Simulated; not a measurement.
An input for the program (CSO):

The input input.yaml:

```yaml
crystal:
  lattice:
    - [3.2939890256, 1.9017854506, 2.0235195782]
    - [-3.2939890256, 1.9017854506, 2.0235195782]
    - [0.0, -3.8035709013, 2.0235195782]
  atoms:
    - { symbol: S, position: [0.537214, 0.541832, 0.538745] }
    - { symbol: O, position: [0.988302, 0.998034, 0.99781] }
    - { symbol: C, position: [0.803693, 0.807452, 0.796193] }
kpoints:
  mp_grid: { grid: [7, 7, 7] }
scf:
  occupations: { method: fermi_dirac, width: 0.05 }
hamiltonian:
  xc: pbesol
  pseudopotentials: { kind: all_electron, lapw: { basis_error: 0.001 } }
output:
  forces: true
  stress: true
  eigenvalues: true
  populations: true
```

Potentials or basis: all-electron LAPW, scalar-relativistic.

Run with:

```sh
$ dft run input.yaml --threads 2 --pin off --max-ram 8192MiB --backend cpu --events-out ev --progress --plain --runs-dir out
```

Task: What does the program do with it?

Result: The run stopped without a result. It printed:

Output:

```text
[... 15 lines left out ...]
Error: memory limit exceeded: the `scf loop` phase needs 8.35 GiB against the run's memory maximum of 8.00 GiB; largest carriers: full-potential basis 7.49 GiB, unmodelled-tail allowance 0.30 GiB, wavefunctions 0.21 GiB, full-potential band sums 0.10 GiB, full-potential states 0.06 GiB; a smaller basis.ecutwfc or, where none is typed, a larger hamiltonian.pseudopotentials.lapw.basis_error lowers the `full-potential` rows, and so do fewer k-points and bands; a spill directory would not be enough: with 172 of 172 wavefunction blocks spilled the largest phase would still need 8.14 GiB
with nothing else changed it takes a maximum of at least 8.35 GiB, with nothing to spare, and 9.19 GiB leaves up to a tenth: --max-ram 9.19GiB where that set the maximum, else more of the term that did, and with no share typed, where 9.19 GiB is over 0.88 of the host's memory or its container's limit, a share
```

A run of the PBEsol single point behind this (3 atoms in its input) lasted 0.99 s of wall time on 2 threads of Intel Xeon Platinum 8488C (Sapphire Rapids). The machine was shared, and the program was a development build.
